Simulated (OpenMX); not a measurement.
# CdS (Hawleyite) (F-43m) in OpenMX: further runs, part 2 of 2

OpenMX 3.8.5. The steps go on from the part before.

## (3) Single point, PBE, 24.81 Å³/atom

The input, CdS.dat:

```
System.CurrrentDirectory             ./
System.Name                          CdS
DATA.PATH                            ./DFT_DATA13
level.of.stdout                      1
level.of.fileout                     0
Species.Number                       2
<Definition.of.Atomic.Species
  Cd  Cd7.0-s3p2d1           Cd_PBE13
  S   S7.0-s2p2d1            S_PBE13
Definition.of.Atomic.Species>

Atoms.Number                         2
Atoms.SpeciesAndCoordinates.Unit     FRAC
<Atoms.SpeciesAndCoordinates
    1  Cd    0.0000000000    0.0000000000    0.0000000000   6.000  6.000
    2  S     0.7500000000    0.7500000000    0.7500000000   3.000  3.000
Atoms.SpeciesAndCoordinates>

Atoms.UnitVectors.Unit               Ang
<Atoms.UnitVectors
     0.0000000000    2.9165000000    2.9165000000
     2.9165000000    0.0000000000    2.9165000000
     2.9165000000    2.9165000000    0.0000000000
Atoms.UnitVectors>

scf.XcType                           GGA-PBE
scf.SpinPolarization                 off
scf.ElectronicTemperature            580.226
scf.energycutoff                     500.0
scf.maxIter                          100
scf.EigenvalueSolver                 band
scf.Kgrid                            9 9 9
scf.Mixing.Type                      rmm-diisk
scf.Init.Mixing.Weight               0.05
scf.Min.Mixing.Weight                0.001
scf.Max.Mixing.Weight                0.3
scf.Mixing.History                   25
scf.Mixing.StartPulay                8
scf.criterion                        1.0e-8
MD.Type                              nomd
```

Potentials or basis: OpenMX 2013 PBE set, Cd7.0-s3p2d1, S7.0-s2p2d1, fixed grid of 45 × 45 × 45 points.

Command:

```console
$ openmx CdS.dat -nt 1 > CdS.std
```

CdS.out:

```text
Required cutoff energy (Ryd) for 3D-grids = 500.0000
      Used cutoff energy (Ryd) for 3D-grids = 493.4741, 493.4741, 493.4741
  Num. of grids of a-, b-, and c-axes = 45, 45, 45

  Num.Grid1.    45
  Num.Grid2.    45
  Num.Grid3.    45

  Cell_Volume =    334.820811981787 (Bohr^3)
  GridVol     =      0.003674302463 (Bohr^3)
  Cell vectors (bohr) of the grid cell (gtv)
    gtv_a =  0.000000000000,  0.122475241015,  0.122475241015
    gtv_b =  0.122475241015,  0.000000000000,  0.122475241015
    gtv_c =  0.122475241015,  0.122475241015,  0.000000000000
    |gtv_a| =  0.173206146899
    |gtv_b| =  0.173206146899
    |gtv_c| =  0.173206146899

***********************************************************

***********************************************************
                  SCF history at MD= 1
***********************************************************

   SCF=   1  NormRD=  1.000000000000  Uele= -7.395148875713
   SCF=   2  NormRD=  0.894653245860  Uele= -7.417484908873
   SCF=   3  NormRD=  0.486079058268  Uele= -7.512448922998
   SCF=   4  NormRD=  0.250715109519  Uele= -7.585095629133
   SCF=   5  NormRD=  0.155101301024  Uele= -7.626513708947
   SCF=   6  NormRD=  0.106072281379  Uele= -7.650487966728
   SCF=   7  NormRD=  0.074876178945  Uele= -7.664518551729
   SCF=   8  NormRD=  0.053200736625  Uele= -7.672779518595
   SCF=   9  NormRD=  0.004041192387  Uele= -7.685381299126
   SCF=  10  NormRD=  0.000468057614  Uele= -7.684415050632
   SCF=  11  NormRD=  0.000067581624  Uele= -7.684254984704
   SCF=  12  NormRD=  0.000001676361  Uele= -7.684221378923
   SCF=  13  NormRD=  0.000000882891  Uele= -7.684221733960
   SCF=  14  NormRD=  0.000000056412  Uele= -7.684221751745
   SCF=  15  NormRD=  0.000000005636  Uele= -7.684221746039

***********************************************************
        Total energy (Hartree) at MD = 1
***********************************************************

  Uele.         -7.684221746039

  Ukin.         42.966038174374
  UH0.        -626.144615414948
  UH1.           0.015679410422
  Una.         -35.712590510666
  Unl.          -1.308919136232
  Uxc0.         -9.020493902527
  Uxc1.         -9.020493902527
  Ucore.       574.354158159797
  Uhub.          0.000000000000
  Ucs.           0.000000000000
  Uzs.           0.000000000000
  Uzo.           0.000000000000
  Uef.           0.000000000000
  UvdW           0.000000000000
  Utot.        -63.871237122307

  Note:
[... 19 lines left out ...]
  (see also PRB 72, 045121(2005) for the energy contributions)

  Chemical potential (Hartree)      -0.172491101548

***********************************************************
           Eigenvalues (Hartree) of SCF KS-eq.
***********************************************************

   Chemical Potential (Hatree) =  -0.17249110154808
   Number of States            =  18.00000000000000
   Eigenvalues
              Up-spin           Down-spin

   kloop=0
   k1=  -0.44444 k2=  -0.44445 k3=  -0.44444

    1   -0.63663271555005  -0.63663271555005
    2   -0.48679641433724  -0.48679641433724
    3   -0.48679640864115  -0.48679640864115
    4   -0.47262549840225  -0.47262549840225
    5   -0.47262548226785  -0.47262548226785
    6   -0.46168355490072  -0.46168355490072
    7   -0.35595518812894  -0.35595518812894
    8   -0.22453464314925  -0.22453464314925
    9   -0.22453453230835  -0.22453453230835
   10   -0.08113966286068  -0.08113966286068
   11    0.07984238053714   0.07984238053714
   12    0.07984242180128   0.07984242180128
   13    0.09097012807902   0.09097012807902
   14    0.28577887932315   0.28577887932315
   15    0.28577942983826   0.28577942983826
   [... 12 higher levels ...]

   kloop=1
   k1=  -0.44444 k2=  -0.44445 k3=  -0.33333

    1   -0.63661066829092  -0.63661066829092
    2   -0.48656787932740  -0.48656787932740
    3   -0.48583845254029  -0.48583845254029
    4   -0.47445071345578  -0.47445071345578
    5   -0.47234526007775  -0.47234526007775
    6   -0.46336368155328  -0.46336368155328
    7   -0.34549213056324  -0.34549213056324
    8   -0.23624808676879  -0.23624808676879
    9   -0.23122923627119  -0.23122923627119
   10   -0.06360972317955  -0.06360972317955
   11    0.05531436544622   0.05531436544622
   12    0.08947874185559   0.08947874185559
   13    0.09202867365425   0.09202867365425
   14    0.26678326730553   0.26678326730553
   15    0.29160075478195   0.29160075478195
   [... 12 higher levels ...]

   [... 362 further k-points ...]

   kloop=364
   k1=   0.00000 k2=  -0.00000 k3=   0.00000

    1   -0.65090567144510  -0.65090567144510
    2   -0.49117864212832  -0.49117864212832
    3   -0.49069812769162  -0.49069812769162
    4   -0.49069811953407  -0.49069811953407
    5   -0.47431672012866  -0.47431672012866
    6   -0.47431671577226  -0.47431671577226
    7   -0.19667713276617  -0.19667713276617
    8   -0.19663720345370  -0.19663720345370
    9   -0.19663719903425  -0.19663719903425
   10   -0.15152413254498  -0.15152413254498
   11    0.04362424724618   0.04362424724618
   12    0.04362425680828   0.04362425680828
   13    0.04378955080795   0.04378955080795
   14    0.27428169578924   0.27428169578924
   15    0.27428170665141   0.27428170665141
   [... 12 higher levels ...]

***********************************************************
                   Mulliken populations
***********************************************************

  Total spin moment (muB)   0.000000000

                    Up spin      Down spin     Sum           Diff
      1   Cd      5.783603676  5.783603676  11.567207351   0.000000000
      2    S      3.216396324  3.216396324   6.432792649   0.000000000

 Sum of MulP: up   =     9.00000 down          =     9.00000
              total=    18.00000 ideal(neutral)=    18.00000

  Decomposed Mulliken populations

    1   Cd          Up spin      Down spin     Sum           Diff
            multiple
  s           0    0.417230762  0.417230762   0.834461523   0.000000000
   sum over m      0.417230762  0.417230762   0.834461523   0.000000000
  s           1   -0.000407343 -0.000407343  -0.000814686   0.000000000
   sum over m     -0.000407343 -0.000407343  -0.000814686   0.000000000
  s           2   -0.003321027 -0.003321027  -0.006642054   0.000000000
   sum over m     -0.003321027 -0.003321027  -0.006642054   0.000000000
   sum over m+mul  0.413502392  0.413502392   0.827004783   0.000000000
  px          0    0.136068203  0.136068203   0.272136406   0.000000000
  py          0    0.136068319  0.136068319   0.272136639   0.000000000
  pz          0    0.136068331  0.136068331   0.272136663   0.000000000
   sum over m      0.408204854  0.408204854   0.816409707   0.000000000
  px          1   -0.003810542 -0.003810542  -0.007621085   0.000000000
  py          1   -0.003810526 -0.003810526  -0.007621052   0.000000000
  pz          1   -0.003810523 -0.003810523  -0.007621047   0.000000000
   sum over m     -0.011431592 -0.011431592  -0.022863184   0.000000000
   sum over m+mul  0.396773262  0.396773262   0.793546524   0.000000000
  d3z^2-r^2   0    0.995986769  0.995986769   1.991973538   0.000000000
  dx^2-y^2    0    0.995986765  0.995986765   1.991973531   0.000000000
  dxy         0    0.993784829  0.993784829   1.987569658   0.000000000
  dxz         0    0.993784829  0.993784829   1.987569658   0.000000000
  dyz         0    0.993784830  0.993784830   1.987569659   0.000000000
   sum over m      4.973328022  4.973328022   9.946656044   0.000000000
   sum over m+mul  4.973328022  4.973328022   9.946656044   0.000000000

    2    S          Up spin      Down spin     Sum           Diff
            multiple
  s           0    0.916133649  0.916133649   1.832267297   0.000000000
   sum over m      0.916133649  0.916133649   1.832267297   0.000000000
  s           1    0.000777503  0.000777503   0.001555007   0.000000000
   sum over m      0.000777503  0.000777503   0.001555007   0.000000000
   sum over m+mul  0.916911152  0.916911152   1.833822304   0.000000000
  px          0    0.758679692  0.758679692   1.517359383   0.000000000
  py          0    0.758679903  0.758679903   1.517359806   0.000000000
  pz          0    0.758679929  0.758679929   1.517359857   0.000000000
   sum over m      2.276039523  2.276039523   4.552079046   0.000000000
  px          1   -0.007185922 -0.007185922  -0.014371843   0.000000000
  py          1   -0.007185878 -0.007185878  -0.014371757   0.000000000
  pz          1   -0.007185873 -0.007185873  -0.014371746   0.000000000
   sum over m     -0.021557673 -0.021557673  -0.043115346   0.000000000
   sum over m+mul  2.254481850  2.254481850   4.508963700   0.000000000
  d3z^2-r^2   0    0.006309725  0.006309725   0.012619451   0.000000000
  dx^2-y^2    0    0.006309735  0.006309735   0.012619470   0.000000000
  dxy         0    0.010794616  0.010794616   0.021589232   0.000000000
  dxz         0    0.010794617  0.010794617   0.021589234   0.000000000
  dyz         0    0.010794629  0.010794629   0.021589258   0.000000000
   sum over m      0.045003322  0.045003322   0.090006645   0.000000000
   sum over m+mul  0.045003322  0.045003322   0.090006645   0.000000000

***********************************************************
       xyz-coordinates (Ang) and forces (Hartree/Bohr)
***********************************************************

<coordinates.forces
  2
    1    Cd     0.00000   0.00000   0.00000   0.000208297121  0.000208202996  0.000208237745
    2     S     4.37475   4.37475   4.37475  -0.000208178839 -0.000208084673 -0.000208119431
coordinates.forces>

***********************************************************
       Fractional coordinates of the final structure
***********************************************************

     1     Cd     0.00000000000000   0.00000000000000   0.00000000000000
     2      S     0.75000000000000   0.75000000000000   0.75000000000000
```

What came out:

```
Free energy            : -1738.0249 eV
Band gap on the k mesh : 1.23 eV, direct
Mulliken charges       : Cd +0.43; S -0.43 e
```

Caveat: Mulliken charges move with the basis; the basis of atomic orbitals isn't converged, which shifts pressures, moduli and gaps.

## (4) Single point, PBE, 24.31 Å³/atom (volume scaled by 0.98)

CdS.dat, as its differences from that of step 3:

```diff
@@ -20,5 +20,5 @@
 <Atoms.UnitVectors
-     0.0000000000    2.9165000000    2.9165000000
-     2.9165000000    0.0000000000    2.9165000000
-     2.9165000000    2.9165000000    0.0000000000
+     0.0000000000    2.8969255847    2.8969255847
+     2.8969255847    0.0000000000    2.8969255847
+     2.8969255847    2.8969255847    0.0000000000
 Atoms.UnitVectors>
@@ -28,3 +28,2 @@
 scf.ElectronicTemperature            580.226
-scf.energycutoff                     500.0
 scf.maxIter                          100
@@ -40 +39,3 @@
 MD.Type                              nomd
+scf.Ngrid                            45 45 45
+scf.energycutoff                     500.0
```

Command:

```console
$ openmx CdS.dat -nt 1 > CdS.std
```

Results (log left out):

| Property | Result |
| --- | --- |
| Free energy | -1738.0000 eV |
| Band gap on the k mesh | 1.29 eV, direct |
| Mulliken charges | Cd +0.44; S -0.44 e |

Caveat: Mulliken charges move with the basis; the basis of atomic orbitals isn't converged, which shifts pressures, moduli and gaps.

## (5) Single point, PBE, 25.30 Å³/atom (volume scaled by 1.02)

CdS.dat, as its differences from that of step 4:

```diff
@@ -20,5 +20,5 @@
 <Atoms.UnitVectors
-     0.0000000000    2.8969255847    2.8969255847
-     2.8969255847    0.0000000000    2.8969255847
-     2.8969255847    2.8969255847    0.0000000000
+     0.0000000000    2.9358151324    2.9358151324
+     2.9358151324    0.0000000000    2.9358151324
+     2.9358151324    2.9358151324    0.0000000000
 Atoms.UnitVectors>
```

Command:

```console
$ openmx CdS.dat -nt 1 > CdS.std
```

Results (log left out):

| Property | Result |
| --- | --- |
| Free energy | -1738.0408 eV |
| Band gap on the k mesh | 1.16 eV, direct |
| Mulliken charges | Cd +0.43; S -0.43 e |

Caveat: Mulliken charges move with the basis; the basis of atomic orbitals isn't converged, which shifts pressures, moduli and gaps.

## (6) Single point, PBE, 23.82 Å³/atom (volume scaled by 0.96)

CdS.dat, as its differences from that of step 5:

```diff
@@ -20,5 +20,5 @@
 <Atoms.UnitVectors
-     0.0000000000    2.9358151324    2.9358151324
-     2.9358151324    0.0000000000    2.9358151324
-     2.9358151324    2.9358151324    0.0000000000
+     0.0000000000    2.8770830059    2.8770830059
+     2.8770830059    0.0000000000    2.8770830059
+     2.8770830059    2.8770830059    0.0000000000
 Atoms.UnitVectors>
```

Potentials or basis: OpenMX 2013 PBE set, Cd7.0-s3p2d1, S7.0-s2p2d1, fixed grid of 45 × 45 × 45 points.

Command:

```console
$ openmx CdS.dat -nt 1 > CdS.std
```

The run converged. Its results:

```
Free energy            : -1737.9655 eV
Band gap on the k mesh : 1.36 eV, direct
Mulliken charges       : Cd +0.44; S -0.44 e
```

Caveat: Mulliken charges move with the basis; the basis of atomic orbitals isn't converged, which shifts pressures, moduli and gaps.

## (7) Single point, PBE, 25.80 Å³/atom (volume scaled by 1.04)

CdS.dat, as its differences from that of step 6:

```diff
@@ -20,5 +20,5 @@
 <Atoms.UnitVectors
-     0.0000000000    2.8770830059    2.8770830059
-     2.8770830059    0.0000000000    2.8770830059
-     2.8770830059    2.8770830059    0.0000000000
+     0.0000000000    2.9548794012    2.9548794012
+     2.9548794012    0.0000000000    2.9548794012
+     2.9548794012    2.9548794012    0.0000000000
 Atoms.UnitVectors>
```

Command:

```console
$ openmx CdS.dat -nt 1 > CdS.std
```

The run converged. Its results:

```
Free energy            : -1738.0484 eV
Band gap on the k mesh : 1.10 eV, direct
Mulliken charges       : Cd +0.43; S -0.43 e
```

Caveat: Mulliken charges move with the basis; the basis of atomic orbitals isn't converged, which shifts pressures, moduli and gaps.

## (8) Single point, PBE, 23.32 Å³/atom (volume scaled by 0.94)

CdS.dat, as its differences from that of step 7:

```diff
@@ -20,5 +20,5 @@
 <Atoms.UnitVectors
-     0.0000000000    2.9548794012    2.9548794012
-     2.9548794012    0.0000000000    2.9548794012
-     2.9548794012    2.9548794012    0.0000000000
+     0.0000000000    2.8569628861    2.8569628861
+     2.8569628861    0.0000000000    2.8569628861
+     2.8569628861    2.8569628861    0.0000000000
 Atoms.UnitVectors>
```

Command:

```console
$ openmx CdS.dat -nt 1 > CdS.std
```

It converged, with:

```
Free energy            : -1737.9200 eV
Band gap on the k mesh : 1.43 eV, direct
Mulliken charges       : Cd +0.44; S -0.44 e
```

Caveat: Mulliken charges move with the basis; the basis of atomic orbitals isn't converged, which shifts pressures, moduli and gaps.

## (9) Single point, PBE, 26.30 Å³/atom (volume scaled by 1.06)

CdS.dat, as its differences from that of step 8:

```diff
@@ -20,5 +20,5 @@
 <Atoms.UnitVectors
-     0.0000000000    2.8569628861    2.8569628861
-     2.8569628861    0.0000000000    2.8569628861
-     2.8569628861    2.8569628861    0.0000000000
+     0.0000000000    2.9737007966    2.9737007966
+     2.9737007966    0.0000000000    2.9737007966
+     2.9737007966    2.9737007966    0.0000000000
 Atoms.UnitVectors>
```

Potentials or basis: OpenMX 2013 PBE set, Cd7.0-s3p2d1, S7.0-s2p2d1, fixed grid of 45 × 45 × 45 points.

Command:

```console
$ openmx CdS.dat -nt 1 > CdS.std
```

It converged, with:

| Property | Result |
| --- | --- |
| Free energy | -1738.0492 eV |
| Band gap on the k mesh | 1.04 eV, direct |
| Mulliken charges | Cd +0.42; S -0.42 e |

Caveat: Mulliken charges move with the basis; the basis of atomic orbitals isn't converged, which shifts pressures, moduli and gaps.

## (10) Equation of state, PBE

No new run: the results of the series are fitted here.

Results (log left out):

```yaml
Equilibrium_volume: 26.09 Å³/atom
Bulk_modulus: 58 GPa
Pressure_derivative_of_the_bulk_modulus: "4.3 (rough: it moves with the points fitted)"
```

Energy against volume, from the lowest point:
```csv
volume (Å³/atom),energy (meV/atom)
23.319,64.61
23.815,41.85
24.312,24.58
24.808,12.14
25.304,4.19
25.800,0.39
26.296,0.00
```

Caveat: volumes in these bases differ from converged ones by about 1 %, for some elements by several; the basis of atomic orbitals isn't converged, which shifts pressures, moduli and gaps. Zero-point motion and thermal expansion aren't in these numbers.
